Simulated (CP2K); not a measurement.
Runs of CP2K 2026.2 on MgO. It takes space group Fm-3m (No. 225, cubic). The conventional cell has a = 4.194 Å, b = 4.194 Å, c = 4.194 Å, α = 90.00°, β = 90.00°, γ = 90.00°. Around Mg (site symmetry m-3m) lie 6 O at 2.10 Å. O (site symmetry m-3m) is surrounded by 6 Mg at 2.10 Å. The cell is a database's computed one.

```csv
level,cutoff radius of the dispersion sum (A),cutoff of the non-local correlation (Ry),gap on the mesh (eV),pressure (GPa)
PBE+D3,20,-,4.82,6.4
PBE+D2,20,-,4.82,(b)
PBE+D3(BJ),20,-,4.82,(a)
PBE+D4,20,-,4.82,7.7
PBE+rVV10,-,300,4.77,9.5
```

Alike in all rows: task single point; potentials or basis POTENTIAL_UZH Mg GTH-PBE-q10, O GTH-PBE-q6; TZVP-MOLOPT-PBE-GTH basis; no spin polarisation; cell as given; k mesh 11 × 11 × 11; smearing fermi-dirac 0.05 eV.

Problem. Fill in the values left out.

Solution. (a) 5.6; (b) 4.7.

Caveats: the basis of atomic orbitals isn't converged, which shifts pressures, moduli and gaps; the run breaks the cell's symmetry a little (some runs).

Timing: 5 timed runs behind this (inputs of 2 atoms) took 45 to 46 s of wall time each (median 45 s), on one thread of Intel Xeon 6975P-C (Granite Rapids). Of these: PBE+D2 single point, 45 s; PBE+D4 single point, 46 s. Each time covers all that its run computed. The hosts were shared with other jobs.
